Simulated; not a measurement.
Runs of the program on MgF2. It takes space group Amm2 (No. 38, orthorhombic). The conventional cell has a = 3.245 Å, b = 2.831 Å, c = 6.991 Å, α = 90.00°, β = 90.00°, γ = 90.00°. Mg (site symmetry mm2) is surrounded by 7 F at 2.01 to 2.18 Å. Around F (site symmetry mm2) lie 3 Mg at 2.01 to 2.05 Å. F (site symmetry mm2) is surrounded by 4 Mg at 2.18 Å and 2 F at 2.45 Å. The cell comes from a database or a generator and needn't be the stable form of this composition.

```csv
screening (1/Å),share of exact exchange,gap on the mesh (eV),pressure (GPa),largest force (eV/Å)
0.2,0.25,(d),-3.8,0.05
0.15,0.25,8.15,-3.8,0.05
0.2,0.1,6.58,-1.4,0.02
0.4,0.25,7.40,-3.6,0.05
0.2,0.05,(a),-0.6,(b)
0.1,0.25,8.33,-3.8,0.05
0.3,0.25,7.67,-3.7,0.05
0.6,0.25,6.97,(c),0.04
```

Alike in all rows: task single point; level HSE06 form with a typed share of exact exchange; potentials or basis built-in PAW; no spin polarisation; cell as given; k mesh 4 × 5 × 5; cutoff (eV) 420; smearing fermi-dirac 0.05 eV; the mesh is coarse, so values aren't converged.

Estimate the missing entries.

(a) 6.12; (b) 0.03; (c) -3.3; (d) 7.98.

Caveats: all runs use coarse meshes; odd divisions of the mesh miss points on the zone boundary, where band edges often lie, so the gap on the mesh can be too wide; the PAW data sets come from PBE, with cores solved anew for the run's functional, which leaves a small shift of forces and pressure; the thresholds are loose for stress.

A k mesh can miss the band edges.

Run times: 8 timed runs behind this (inputs of 3 atoms) needed 10 to 13 s of wall time each (median 12 s), on 2 threads of Arm Neoverse V2. Launch command: `dft run input.yaml --threads 2 --pin off --max-ram 5632MiB --backend cpu --events-out ev --progress --plain --runs-dir out`. The hosts were shared, and the program was a development build.
